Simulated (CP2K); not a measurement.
# HfC (P1) in CP2K: convergence with smearing width

Aim: find how far smearing width must go before the results for HfC settle, at PBE. This setting moves, with any that are tied to it; all else stays.

Program: CP2K 2026.2. These are calculated values, not measurements. Logs are shortened: lines on timing, memory, paths and dates and some standing lists are left out, and cuts for length are marked.

**1. The cell of the first run**

The typed cell holds 2 atoms: a = 3.288 Å, b = 3.288 Å, c = 3.288 Å, α = 60.00°, β = 60.00°, γ = 60.00°.

The cell isn't the ideal one: atoms moved at random, drawn with an rms of 0.05 Å.

**2. With smearing width 0.5 eV**

File hfc_converge.inp:

```
&GLOBAL
  PROJECT hfc_converge
  RUN_TYPE ENERGY_FORCE
  PRINT_LEVEL LOW
&END GLOBAL
&FORCE_EVAL
  METHOD QS
  STRESS_TENSOR ANALYTICAL
  &DFT
    BASIS_SET_FILE_NAME BASIS_MOLOPT_UZH
    POTENTIAL_FILE_NAME POTENTIAL_UZH
    &MGRID
      CUTOFF 450
      REL_CUTOFF 60
      NGRIDS 5
    &END MGRID
    &QS
      METHOD GPW
      EPS_DEFAULT 1.0E-9
    &END QS
    &KPOINTS
      SCHEME MONKHORST-PACK 8 8 8
      GAMMA_CENTERED T
      SYMMETRY T
      SYMMETRY_BACKEND SPGLIB
    &END KPOINTS
    &SCF
      SCF_GUESS ATOMIC
      EPS_SCF 1.0E-6
      MAX_SCF 100
      ADDED_MOS 13
      CHOLESKY OFF
      EPS_EIGVAL 1.0E-7
      &DIAGONALIZATION ON
        ALGORITHM STANDARD
      &END DIAGONALIZATION
      &MIXING ON
        METHOD BROYDEN_MIXING
        ALPHA 0.4
        BETA 1.5
        NBUFFER 8
      &END MIXING
      &SMEAR ON
        METHOD FERMI_DIRAC
        ELECTRONIC_TEMPERATURE [K] 5802.259
      &END SMEAR
    &END SCF
    &XC
      &XC_FUNCTIONAL
        &GGA_X_PBE
        &END GGA_X_PBE
        &GGA_C_PBE
        &END GGA_C_PBE
      &END XC_FUNCTIONAL
    &END XC
    &PRINT
      &KPOINTS ON
      &END KPOINTS
      &MULLIKEN ON
      &END MULLIKEN
      &MO ON
        ENERGIES T
        OCCUPATION_NUMBERS T
        &EACH
          QS_SCF 0
        &END EACH
        ADD_LAST NUMERIC
      &END MO
    &END PRINT
  &END DFT
  &SUBSYS
    &CELL
      A 3.2880465325 0.0000000000 0.0000000000
      B 1.6440232663 2.8475318260 0.0000000000
      C 1.6440232663 0.9491772753 2.6846787517
      PERIODIC XYZ
    &END CELL
    &COORD
      Hf  3.2837474117 1.8927515572 1.3456361614
      C   -0.0208100465 0.0048446008 -0.0484020732
    &END COORD
    &KIND Hf
      BASIS_SET DZVP-MOLOPT-PBE-GTH-q12
      POTENTIAL GTH-PBE-q12
    &END KIND
    &KIND C
      BASIS_SET DZVP-MOLOPT-PBE-GTH-q4
      POTENTIAL GTH-PBE-q4
    &END KIND
    &PRINT
      &ATOMIC_COORDINATES ON
      &END ATOMIC_COORDINATES
      &CELL ON
      &END CELL
    &END PRINT
  &END SUBSYS
  &PRINT
    &FORCES ON
    &END FORCES
    &STRESS_TENSOR ON
    &END STRESS_TENSOR
  &END PRINT
&END FORCE_EVAL
```

Potentials or basis: POTENTIAL_UZH Hf GTH-PBE-q12, C GTH-PBE-q4; DZVP-MOLOPT-PBE-GTH basis.

The run is started by

```sh
$ OMP_NUM_THREADS=1 cp2k.psmp -i hfc_converge.inp -o hfc_converge.out
```

Wall time 50 s (1 thread of Arm Neoverse V1, shared host); peak memory 0.28 GiB.

Results:

```yaml
Free_energy: -1498.3312 eV
Pressure: -0.5 GPa
Largest_force: 0.441 eV/Å
Band_gap_on_the_k_mesh: none (metal or under the smearing width)
Mulliken_charges: Hf +0.46; C -0.46 e
```

**3. With smearing width 0.3 eV**

hfc_converge.inp, as its differences from that of step 2:

```diff
@@ -44,3 +44,3 @@
         METHOD FERMI_DIRAC
-        ELECTRONIC_TEMPERATURE [K] 5802.259
+        ELECTRONIC_TEMPERATURE [K] 3481.355
       &END SMEAR
```

Potentials or basis: POTENTIAL_UZH Hf GTH-PBE-q12, C GTH-PBE-q4; DZVP-MOLOPT-PBE-GTH basis.

The run is started by

```sh
$ OMP_NUM_THREADS=1 cp2k.psmp -i hfc_converge.inp -o hfc_converge.out
```

Run time: 51 s. Hardware: 1 thread of Arm Neoverse V1, shared host; peak memory 0.28 GiB.

What came out:

```
Free energy            : -1498.2185 eV
Pressure               : -1.2 GPa
Largest force          : 0.421 eV/Å
Band gap on the k mesh : none (metal or under the smearing width)
Mulliken charges       : Hf +0.46; C -0.46 e
```

**4. With smearing width 0.2 eV**

hfc_converge.inp, as its differences from that of step 3:

```diff
@@ -44,3 +44,3 @@
         METHOD FERMI_DIRAC
-        ELECTRONIC_TEMPERATURE [K] 3481.355
+        ELECTRONIC_TEMPERATURE [K] 2320.904
       &END SMEAR
```

The run is started by

```sh
$ OMP_NUM_THREADS=1 cp2k.psmp -i hfc_converge.inp -o hfc_converge.out
```

Wall time 51 s (1 thread of Arm Neoverse V1, shared host); peak memory 0.28 GiB.

What came out:

```yaml
Free_energy: -1498.1895 eV
Pressure: -1.3 GPa
Largest_force: 0.413 eV/Å
Band_gap_on_the_k_mesh: none (metal or under the smearing width)
Mulliken_charges: Hf +0.46; C -0.46 e
```

**5. With smearing width 0.1 eV**

hfc_converge.inp, as its differences from that of step 4:

```diff
@@ -44,3 +44,3 @@
         METHOD FERMI_DIRAC
-        ELECTRONIC_TEMPERATURE [K] 2320.904
+        ELECTRONIC_TEMPERATURE [K] 1160.452
       &END SMEAR
```

The run is started by

```sh
$ OMP_NUM_THREADS=1 cp2k.psmp -i hfc_converge.inp -o hfc_converge.out
```

Run time: 50 s. Hardware: 1 thread of Arm Neoverse V1, shared host; peak memory 0.28 GiB.

What came out:

| Property | Result |
| --- | --- |
| Free energy | -1498.1737 eV |
| Pressure | -1.4 GPa |
| Largest force | 0.415 eV/Å |
| Band gap on the k mesh | none (metal or under the smearing width) |
| Mulliken charges | Hf +0.46; C -0.46 e |

**6. With smearing width 0.05 eV**

hfc_converge.inp, as its differences from that of step 5:

```diff
@@ -44,3 +44,3 @@
         METHOD FERMI_DIRAC
-        ELECTRONIC_TEMPERATURE [K] 1160.452
+        ELECTRONIC_TEMPERATURE [K] 580.226
       &END SMEAR
```

Potentials or basis: POTENTIAL_UZH Hf GTH-PBE-q12, C GTH-PBE-q4; DZVP-MOLOPT-PBE-GTH basis.

The run is started by

```sh
$ OMP_NUM_THREADS=1 cp2k.psmp -i hfc_converge.inp -o hfc_converge.out
```

Run time: 50 s. Hardware: 1 thread of Arm Neoverse V1, shared host; peak memory 0.28 GiB.

It converged, with:

| Quantity | Value |
| --- | --- |
| Free energy | -1498.1694 eV |
| Pressure | -1.4 GPa |
| Largest force | 0.432 eV/Å |
| Band gap on the k mesh | none (metal or under the smearing width) |
| Mulliken charges | Hf +0.46; C -0.46 e |

**7. With smearing width 0.025 eV**

hfc_converge.inp, as its differences from that of step 6:

```diff
@@ -44,3 +44,3 @@
         METHOD FERMI_DIRAC
-        ELECTRONIC_TEMPERATURE [K] 580.226
+        ELECTRONIC_TEMPERATURE [K] 290.113
       &END SMEAR
```

The run is started by

```sh
$ OMP_NUM_THREADS=1 cp2k.psmp -i hfc_converge.inp -o hfc_converge.out
```

Run time: 49 s. Hardware: 1 thread of Arm Neoverse V1, shared host; peak memory 0.28 GiB.

The run converged. Its results:

| Item | Value |
| --- | --- |
| Free energy | -1498.1681 eV |
| Pressure | -1.4 GPa |
| Largest force | 0.449 eV/Å |
| Band gap on the k mesh | none (metal or under the smearing width) |
| Mulliken charges | Hf +0.46; C -0.46 e |

**8. With smearing width 0.01 eV**

hfc_converge.inp, as its differences from that of step 7:

```diff
@@ -44,3 +44,3 @@
         METHOD FERMI_DIRAC
-        ELECTRONIC_TEMPERATURE [K] 290.113
+        ELECTRONIC_TEMPERATURE [K] 116.045
       &END SMEAR
```

Potentials or basis: POTENTIAL_UZH Hf GTH-PBE-q12, C GTH-PBE-q4; DZVP-MOLOPT-PBE-GTH basis.

The run is started by

```sh
$ OMP_NUM_THREADS=1 cp2k.psmp -i hfc_converge.inp -o hfc_converge.out
```

hfc_converge.out:

```text

 CP2K| version string:                                       CP2K version 2026.2
 CP2K| Input file name                                          hfc_converge.inp

 GLOBAL| Force Environment number                                              1
 GLOBAL| Basis set file name                                    BASIS_MOLOPT_UZH
 GLOBAL| Potential file name                                       POTENTIAL_UZH
 GLOBAL| MM Potential file name                                     MM_POTENTIAL
 GLOBAL| Coordinate file name                                      __STD_INPUT__
 GLOBAL| Method name                                                        CP2K
 GLOBAL| Project name                                               hfc_converge
 GLOBAL| Run type                                                   ENERGY_FORCE
 GLOBAL| FFT library                                                       FFTW3
[... 8 lines left out ...]
 GLOBAL| CPU model name                                                  UNKNOWN

 CELL| Volume [angstrom^3]:                                            25.136156
 CELL| Vector a [angstrom]:       3.288     0.000     0.000   |a| =     3.288047
 CELL| Vector b [angstrom]:       1.644     2.848     0.000   |b| =     3.288047
 CELL| Vector c [angstrom]:       1.644     0.949     2.685   |c| =     3.288047
 CELL| Angle (b,c), alpha [degree]:                                    60.000000
 CELL| Angle (a,c), beta  [degree]:                                    60.000000
 CELL| Angle (a,b), gamma [degree]:                                    60.000000
 CELL| Numerically orthorhombic:                                              NO
 CELL| Periodicity                                                           XYZ

 CELL_REF| Volume [angstrom^3]:                                        25.136156
 CELL_REF| Vector a [angstrom     3.288     0.000     0.000   |a| =     3.288047
 CELL_REF| Vector b [angstrom     1.644     2.848     0.000   |b| =     3.288047
 CELL_REF| Vector c [angstrom     1.644     0.949     2.685   |c| =     3.288047
 CELL_REF| Angle (b,c), alpha [degree]:                                60.000000
 CELL_REF| Angle (a,c), beta  [degree]:                                60.000000
 CELL_REF| Angle (a,b), gamma [degree]:                                60.000000
 CELL_REF| Numerically orthorhombic:                                          NO
 CELL_REF| Periodicity                                                       XYZ
[... 9 lines left out ...]
 TOTAL NUMBERS AND MAXIMUM NUMBERS

  Total number of            - Atomic kinds:                                   2
                             - Atoms:                                          2
                             - Shell sets:                                     2
                             - Shells:                                        13
                             - Primitive Cartesian functions:                 10
                             - Cartesian basis functions:                     45
                             - Spherical basis functions:                     39

  Maximum angular momentum of- Orbital basis functions:                        3
                             - Local part of the GTH pseudopotential:          2
[... 92 lines left out ...]
 Number of molecular orbitals:                                                21

 Number of orbital functions:                                                 39
 Number of independent orbital functions:                                     39

 SCF WAVEFUNCTION OPTIMIZATION

  Step     Update method      Time    Convergence         Total energy    Change
  ------------------------------------------------------------------------------
     1 NoMix/Diag. 0.40E+00    3.9     2.47225969       -55.5413602716 -5.55E+01
     2 Broy./Diag. 0.40E+00    3.7     0.19388028       -54.8502613026  6.91E-01
     3 Broy./Diag. 0.40E+00    3.6     0.14701724       -55.1528905525 -3.03E-01
     4 Broy./Diag. 0.40E+00    3.6     0.01673334       -55.1550227584 -2.13E-03
     5 Broy./Diag. 0.40E+00    3.7     0.00688815       -55.0717629225  8.33E-02
     6 Broy./Diag. 0.40E+00    3.7     0.00040448       -55.0593789126  1.24E-02
     7 Broy./Diag. 0.40E+00    3.6     0.00016632       -55.0575241848  1.85E-03
     8 Broy./Diag. 0.40E+00    3.7     0.00004588       -55.0568316455  6.93E-04
     9 Broy./Diag. 0.40E+00    3.6     0.00000668       -55.0567135340  1.18E-04
    10 Broy./Diag. 0.40E+00    3.7     0.00000438       -55.0566723837  4.12E-05
    11 Broy./Diag. 0.40E+00    3.6     0.00000092       -55.0566557252  1.67E-05

  *** SCF run converged in    11 steps ***

  Electronic density on regular grids:        -15.9999999884        0.0000000116
  Core density on regular grids:               15.9999999826       -0.0000000174
  Total charge density on r-space grids:       -0.0000000058
  Total charge density g-space grids:          -0.0000000058

  Overlap energy of the core charge distribution:               0.00000000158980
  Self energy of the core charge distribution:                -85.73515767132702
  Core Hamiltonian energy:                                     19.38156925271223
  Hartree energy:                                              19.15522429384746
  Exchange-correlation energy:                                 -7.85828498054511
  Electronic entropic energy:                                  -0.00000662147562
  Fermi energy:                                                 0.40850940902292

  Total energy:                                               -55.05665572518012
  Total energy (extrapolated to T->0):                        -55.05665241444231

 MO| EIGENVALUES AND OCCUPATION NUMBERS FOR K POINT 1
 MO|
 MO|  Index      Eigenvalue [a.u.]        Eigenvalue [eV]             Occupation
 MO|      1              -1.801677             -49.026132               2.000000
 MO|      2              -0.695884             -18.935973               2.000000
 MO|      3              -0.676889             -18.419090               2.000000
 MO|      4              -0.676868             -18.418507               2.000000
 MO|      5               0.063438               1.726245               2.000000
 MO|      6               0.227941               6.202582               2.000000
[... 376 lines left out ...]
 MO|     20               1.536035              41.797651               0.000000
 MO|     21               1.556976              42.367470               0.000000
 MO| Sum:                                                              16.000000
 MO| E(Fermi):            0.408509 a.u.         11.116106 eV
 MO| Band gap:            0.165553 a.u.          4.504923 eV

 [... the levels of further k-points ...]

 !-----------------------------------------------------------------------------!
                     Mulliken Population Analysis

 #  Atom  Element  Kind  Atomic population                           Net charge
       1     Hf       1         11.541087                              0.458913
       2     C        2          4.458913                             -0.458913
 # Total charge                             16.000000                 -0.000000

 !-----------------------------------------------------------------------------!

 ENERGY| Total FORCE_EVAL ( QS ) energy [hartree]            -55.056653384956498

 FORCES| Atomic forces [hartree/bohr]
 FORCES|   Atom     x               y               z               |f|
 FORCES|      1 -2.24175538E-03  1.78982511E-03 -8.31268208E-03   8.79372643E-03
 FORCES|      2  2.43887912E-03 -1.56677239E-03  8.15174015E-03   8.65180759E-03
 FORCES| Sum     1.97123733E-04  2.23052726E-04 -1.60941927E-04
 FORCES| Total atomic force                                       3.38397087E-04

 STRESS| Analytical stress tensor [bar]
 STRESS|                        x                   y                   z
 STRESS|      x       -1.15308740793E+04  -2.03145734500E+03   1.96982602141E+03
 STRESS|      y       -2.03145734500E+03  -1.40492546833E+04  -1.19888636765E+03
 STRESS|      z        1.96982602141E+03  -1.19888636765E+03  -1.56633678979E+04
 STRESS| 1/3 Trace                                            -1.37478322201E+04
 STRESS| Determinant                                          -2.39214589367E+12

 STRESS| Eigenvectors and eigenvalues of the analytical stress tensor [bar]
 STRESS|                        1                   2                   3
 STRESS| Eigenvalues  -1.65347563263E+04  -1.51751272388E+04  -9.53361309534E+03
 STRESS|      x          -0.276644926881      0.508971696352      0.815116799449
 STRESS|      y           0.224582500003      0.858974900243     -0.460135655481
 STRESS|      z           0.934360896615     -0.055766773849      0.351937184467
```

Run time: 49 s. Hardware: 1 thread of Arm Neoverse V1, shared host; peak memory 0.28 GiB.

What came out:

```yaml
Free_energy: -1498.1677 eV
Pressure: -1.4 GPa
Largest_force: 0.452 eV/Å
Band_gap_on_the_k_mesh: none (metal or under the smearing width)
Mulliken_charges: Hf +0.46; C -0.46 e
```

**9. The series at a glance**

| smearing width | energy less the tightest run, at zero smearing (meV/atom) | pressure (GPa) | largest force (eV/Å) | SCF cycles | CPU time (s) | peak memory (GiB) |
| --- | --- | --- | --- | --- | --- | --- |
| 0.5 eV | 16.95 | -0.52 | 0.441 | 11 | 50 | 0.28 |
| 0.3 eV | 2.05 | -1.20 | 0.421 | 11 | 51 | 0.28 |
| 0.2 eV | -0.02 | -1.33 | 0.413 | 11 | 51 | 0.28 |
| 0.1 eV | -0.40 | -1.38 | 0.415 | 11 | 50 | 0.28 |
| 0.05 eV | -0.09 | -1.39 | 0.432 | 11 | 50 | 0.28 |
| 0.025 eV | -0.02 | -1.39 | 0.449 | 11 | 49 | 0.28 |
| 0.01 eV | 0.00 | -1.37 | 0.452 | 11 | 49 | 0.28 |

Against the tightest run, the energy stays within 1 meV/atom from 0.2 eV on; the pressure stays within 0.1 GPa from 0.2 eV on; the largest force stays within 0.005 eV/Å from 0.025 eV on. Narrower smearing needs a denser k mesh, so at a fixed mesh the narrowest width isn't the most accurate. The tightest run that finished is the yardstick and may itself not be fully converged.

Caveats: the basis of atomic orbitals isn't converged, which shifts pressures, moduli and gaps.
